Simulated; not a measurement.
**ZnAg (Pm-3m)**

All numbers below come from an electronic-structure code, DFT PBE, scalar-relativistic, plane waves, PAW.

Cutoff 420 eV; k points 14×14×14 on the computed 2-atom cell (Γ-centred); Gaussian smearing, width 0.10 eV; no spin polarisation.

The structure is relaxed at this level of theory with its symmetry kept. Whether it is the stable form of this composition wasn't checked.

```
Zn Ag
1.0
     3.18251    0.00000    0.00000
     0.00000    3.18251    0.00000
     0.00000    0.00000    3.18251
Zn Ag
1 1
Cartesian
  1.5913 1.5913 1.5913
  0.0000 0.0000 0.0000
```

| Item | Value |
| --- | --- |
| Space group | Pm-3m (No. 221) |
| Volume per atom | 16.12 Å³ |
| Formation energy from the elements' standard states (uncorrected) | -0.050 eV/atom |
| Kohn–Sham band gap | none (metal) |
| Density of states at the Fermi level | 0.51 states/eV per cell |
| Bader charges (e) | Zn (1 in the cell) 0.30, Ag (1 in the cell) -0.30 |

Cost: 3 timed runs behind this took 4.6 to 23 s of wall time each, on one thread (processor not recorded). Of these: PBE single point, 23 s. The program was a development build.
